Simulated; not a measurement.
**Si15BiC16: frames of a relaxation, Bi_Si, charge +0, atoms relaxed at the host's cell**

All numbers are calculated (PBEsol, collinear spin, no spin-orbit coupling; PAW set soft_2, 420 eV, k-mesh 2×2×2 shifted by half a step), not measured.

Positions in Å and forces in eV/Å; free energies count from the last frame.

```
32
Lattice="-4.357 4.357 -4.357 4.357 4.357 4.357 4.357 -4.357 -4.357" Properties=species:S:1:pos:R:3:forces:R:3 pbc="T T T" step=1 dE=3.625eV
Bi    3.268   -1.089   -3.268    0.000    0.000    0.000
Si    5.446   -1.089   -1.089    0.479    0.029    0.479
Si    1.089    1.089   -3.268   -0.479    0.479   -0.029
Si    3.268    3.268   -3.268    0.000    0.000    0.000
Si    3.268    1.089   -1.089    0.029    0.479    0.479
Si    1.089   -1.089   -5.446   -0.479    0.029   -0.479
Si    5.446    1.089    1.089   -0.479   -0.479    0.029
Si   -1.089    3.268   -3.268    0.000    0.000    0.000
Si    1.089    3.268   -1.089    0.479   -0.029   -0.479
Si   -1.089    1.089   -5.446   -0.029   -0.479    0.479
Si    1.089    1.089    1.089    0.479   -0.479   -0.029
Si    3.268    3.268    1.089    0.000    0.000    0.000
Si    1.089   -1.089   -1.089   -0.479   -0.029    0.479
Si   -1.089    5.446   -1.089   -0.029    0.479   -0.479
Si    1.089    5.446    1.089    0.479    0.479    0.029
Si   -1.089    1.089   -1.089    0.029   -0.479   -0.479
C     2.178    0.000   -2.178   -4.645    4.645    4.645
C     4.357    0.000    0.000   -0.060   -0.060   -0.198
C     0.000    2.178   -2.178   -0.060    0.060    0.198
C     2.178    4.357   -2.178    0.060    0.198   -0.060
C     2.178    2.178    0.000   -0.198    0.060    0.060
C     0.000    0.000   -4.357    0.198   -0.060    0.060
C     4.357    2.178    2.178    0.198    0.060   -0.060
C    -2.178    4.357   -2.178    0.060   -0.060    0.198
C     0.000    4.357    0.000    4.645    4.645   -4.645
C    -2.178    2.178   -4.357    0.060    0.060   -0.198
C     4.357   -2.178   -2.178    4.645   -4.645    4.645
C     2.178    4.357    2.178   -0.198   -0.060   -0.060
C     0.000    0.000    0.000   -0.060    0.198    0.060
C     2.178    2.178   -4.357    0.060   -0.198    0.060
C     4.357    2.178   -2.178   -0.060   -0.198   -0.060
C     2.178   -2.178   -4.357   -4.645   -4.645   -4.645
```

```
32
Lattice="-4.357 4.357 -4.357 4.357 4.357 4.357 4.357 -4.357 -4.357" Properties=species:S:1:pos:R:3:forces:R:3 pbc="T T T" step=2 dE=0.135eV
Bi    3.268   -1.089   -3.268    0.000    0.000    0.000
Si    5.493   -1.096   -1.043   -0.191   -0.027   -0.191
Si    1.043    1.136   -3.261    0.191   -0.191    0.027
Si    3.268    3.268   -3.268    0.000    0.000    0.000
Si    3.261    1.136   -1.043   -0.027   -0.191   -0.191
Si    1.043   -1.096   -5.493    0.191   -0.027    0.191
Si    5.399    1.043    1.082    0.191    0.191   -0.027
Si   -1.089    3.268   -3.268    0.000    0.000    0.000
Si    1.136    3.275   -1.136   -0.191    0.027    0.191
Si   -1.082    1.043   -5.399    0.027    0.191   -0.191
Si    1.136    1.043    1.096   -0.191    0.191    0.027
Si    3.268    3.268    1.089    0.000    0.000    0.000
Si    1.043   -1.082   -1.043    0.191    0.027   -0.191
Si   -1.082    5.493   -1.136    0.027   -0.191    0.191
Si    1.136    5.493    1.082   -0.191   -0.191   -0.027
Si   -1.096    1.043   -1.136   -0.027    0.191    0.191
C     2.064    0.115   -2.064   -0.706    0.706    0.706
C     4.335   -0.022   -0.018    0.033    0.033    0.209
C    -0.022    2.200   -2.161    0.033   -0.033   -0.209
C     2.200    4.375   -2.200   -0.033   -0.209    0.033
C     2.161    2.200    0.022    0.209   -0.033   -0.033
C     0.018   -0.022   -4.335   -0.209    0.033   -0.033
C     4.375    2.200    2.157   -0.209   -0.033    0.033
C    -2.157    4.335   -2.161   -0.033    0.033   -0.209
C     0.115    4.471   -0.115    0.706    0.706   -0.706
C    -2.157    2.200   -4.375   -0.033   -0.033    0.209
C     4.471   -2.293   -2.064    0.706   -0.706    0.706
C     2.161    4.335    2.157    0.209    0.033    0.033
C    -0.022    0.018    0.022    0.033   -0.209   -0.033
C     2.200    2.161   -4.335   -0.033    0.209   -0.033
C     4.335    2.161   -2.200    0.033    0.209    0.033
C     2.064   -2.293   -4.471   -0.706   -0.706   -0.706
```

```
32
Lattice="-4.357 4.357 -4.357 4.357 4.357 4.357 4.357 -4.357 -4.357" Properties=species:S:1:pos:R:3:forces:R:3 pbc="T T T" step=5 dE=0.000eV
Bi    3.268   -1.089   -3.268    0.000    0.000    0.000
Si    5.490   -1.088   -1.045   -0.028    0.000   -0.028
Si    1.045    1.134   -3.269    0.028   -0.028    0.000
Si    3.268    3.268   -3.268    0.000    0.000    0.000
Si    3.269    1.134   -1.045    0.000   -0.028   -0.028
Si    1.045   -1.088   -5.490    0.028    0.000    0.028
Si    5.402    1.045    1.090    0.028    0.028    0.000
Si   -1.089    3.268   -3.268    0.000    0.000    0.000
Si    1.134    3.267   -1.134   -0.028    0.000    0.028
Si   -1.090    1.045   -5.402    0.000    0.028   -0.028
Si    1.134    1.045    1.088   -0.028    0.028    0.000
Si    3.268    3.268    1.089    0.000    0.000    0.000
Si    1.045   -1.090   -1.045    0.028    0.000   -0.028
Si   -1.090    5.490   -1.134    0.000   -0.028    0.028
Si    1.134    5.490    1.090   -0.028   -0.028    0.000
Si   -1.088    1.045   -1.134    0.000    0.028    0.028
C     2.035    0.143   -2.035   -0.009    0.009    0.009
C     4.337   -0.020   -0.007   -0.023   -0.023   -0.008
C    -0.020    2.199   -2.171   -0.023    0.023    0.008
C     2.199    4.364   -2.199    0.023    0.008   -0.023
C     2.171    2.199    0.020   -0.008    0.023    0.023
C     0.007   -0.020   -4.337    0.008   -0.023    0.023
C     4.364    2.199    2.158    0.008    0.023   -0.023
C    -2.158    4.337   -2.171    0.023   -0.023    0.008
C     0.143    4.500   -0.143    0.009    0.009   -0.009
C    -2.158    2.199   -4.364    0.023    0.023   -0.008
C     4.500   -2.321   -2.035    0.009   -0.009    0.009
C     2.171    4.337    2.158   -0.008   -0.023   -0.023
C    -0.020    0.007    0.020   -0.023    0.008    0.023
C     2.199    2.171   -4.337    0.023   -0.008    0.023
C     4.337    2.171   -2.199   -0.023   -0.008   -0.023
C     2.035   -2.321   -4.500   -0.009   -0.009   -0.009
```

Caveats: a carrier lies in a band of the host or at its edge, so the energy may hold band filling.

Time and hardware: 5 timed runs behind this took 0.95 to 16 s of wall time each (median 0.99 s), on 8 threads of Arm Neoverse V2. Among them: PBEsol cell relaxation (2 atoms), 0.97 s; PBEsol single point (32 atoms), 0.99 s; PBEsol phonon run, 3.1 s; PBEsol relaxation (32 atoms), 16 s. Launch command: `dft run input.yaml --threads 8 --pin off --max-ram 16384MiB --backend cpu --events-out ev --progress --plain --runs-dir out`. Each time covers all that its run computed. The machines were shared with other jobs. The program was a development build.
